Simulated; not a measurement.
# MgCo3C (Pm-3m): equation of state

The task here is to estimate one member of a computed series from the others.

Program: an electronic-structure code. Level of theory: DFT PBE, scalar-relativistic, plane waves, PAW. These are calculated values, not measurements.

Spin polarisation is switched off on purpose; where the compound carries moments, volume, stiffness and gap are then not the real material's.

**The structure to begin with**

It takes space group Pm-3m (No. 221, cubic). The conventional cell has a = 3.767 Å, b = 3.767 Å, c = 3.767 Å, α = 90.00°, β = 90.00°, γ = 90.00°. Around Mg (site symmetry m-3m) lie 12 Co at 2.66 Å. Co (site symmetry 4/mmm) is surrounded by 2 C at 1.88 Å. C (site symmetry m-3m) is surrounded by 6 Co at 1.88 Å.

Coordinates:

```
Mg Co C
1.0
     3.76742    0.00000    0.00000
     0.00000    3.76742    0.00000
     0.00000    0.00000    3.76742
Mg Co C
1 3 1
Cartesian
  0.0000 0.0000 0.0000
  0.0000 1.8837 1.8837
  1.8837 0.0000 1.8837
  1.8837 1.8837 0.0000
  1.8837 1.8837 1.8837
```

An earlier run at PBE left this cell at 10.695 Å³/atom and 0.00 GPa (10×10×10 mesh).

Volume factors to run: 0.980, 1.020, 0.960, 1.040.

Set-up of the first run:

The input, input.yaml:

```yaml
crystal:
  lattice:
    - [3.7421355194, 0.0, 0.0]
    - [0.0, 3.7421355194, 0.0]
    - [0.0, 0.0, 3.7421355194]
  atoms:
    - { symbol: Mg, position: [0.0, 0.0, 0.0] }
    - { symbol: Co, position: [0.0, 0.5, 0.5] }
    - { symbol: Co, position: [0.5, 0.0, 0.5] }
    - { symbol: Co, position: [0.5, 0.5, 0.0] }
    - { symbol: C, position: [0.5, 0.5, 0.5] }
basis:
  ecutwfc: 420
  ecutrho_ratio: 4
kpoints:
  mp_grid: { grid: [10, 10, 10] }
hamiltonian:
  xc: pbe
scf:
  occupations: { method: gaussian, width: 0.05 }
output:
  forces: true
  stress: true
  eigenvalues: true
```

Started as:

```bash
> dft run input.yaml --threads 1 --pin off --max-ram 2560MiB --backend cpu --events-out ev --progress --plain --runs-dir out
```

Steps of the session up to this table: Scaling the volume by 0.980; At 1.020 of the relaxed volume; Scaling the volume by 0.960; At 1.040 of the relaxed volume.

One of the session's tables, all rows but one given; the rest of the session is left out.

It belongs to the step «The fit». 

```
volume (Å³/atom)  energy (meV/atom)  pressure (GPa)
          10.267              11.47            8.95
          10.481               2.74            4.23
          10.695               0.00            0.00
          10.908                  ?               ?
          11.122              10.03           -7.22
```

Estimate the missing values for volume (Å³/atom) = 10.908.

Worked estimate for «energy (meV/atom)». A straight line through the neighbours (10.695, 0.00) and (11.122, 10.03) gives 0.00 + (10.03 − 0.00) × (10.908 − 10.695) / (11.122 − 10.695) = 5.00; a parabola fitted to 3 rows on both sides gives 2.42.

**Answer.** energy (meV/atom): 2.61; pressure (GPa): -3.80. In «energy (meV/atom)» the line misses by +2.39 and the parabola by -0.19.

Timing: 5 of the runs behind this (inputs of 5 atoms) took 5.8 to 91 s of wall time each (median 7.6 s), on one thread of Intel Xeon at 2.7 GHz. The hosts were shared, so the times are rough. The program was a development build.
